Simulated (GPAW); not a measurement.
The system is Cr3GaN.

```xyz
5
Lattice="3.8292 0.0000 0.0000 0.0000 3.8292 0.0000 0.0000 0.0000 3.8292" Properties=species:S:1:pos:R:3 pbc="T T T"
Ga    0.0000    0.0000    0.0000
Cr    1.9146    1.9146    0.0000
Cr    0.0000    1.9146    1.9146
Cr    1.9146    0.0000    1.9146
N     1.9146    1.9146    1.9146
```

The cell comes from a database or a generator and needn't be the stable form of this composition.

Base run:

```yaml
Program: GPAW 26.7.0
Functional: PBEsol
Potentials_or_basis: PAW data sets generated in the run's folder for this functional
Cutoff: 800 eV
Basis: pw
k_mesh: 7 × 7 × 7
Occupations: fermi-dirac, width 0.05 eV
Spin: collinear spin, ferromagnetic start
Starting_moments: "[0.0, 3.0, 3.0, 3.0, 0.0] μB"
Hubbard_terms: Cr d U = 6 eV
```

Its results: pressure 59.7 GPa; net moment 10.48 μB per cell; site moments Ga -0.30; Cr +3.42; N -0.04 μB.

The run is repeated on the same cell with these changes: hubbard terms from Cr d U = 6 eV to Cr d U = 4 eV. What comes out?

Pressure 48.0 GPa; net moment 10.16 μB per cell; site moments Ga -0.28; Cr +3.29; N -0.08 μB.

Caveats: the pressure on the cell as given is tens of GPa; only a ferromagnetic start was run, and an antiferromagnetic order may lie lower in energy.

Time and hardware: of two timed runs behind this (PBEsol+U band structure; inputs of 5 atoms), the shorter took 4.1 min of wall time and the longer 4.2 min, on one thread of AMD EPYC 7R43 (Zen 3). The hosts were shared with other jobs, which can slow a run.
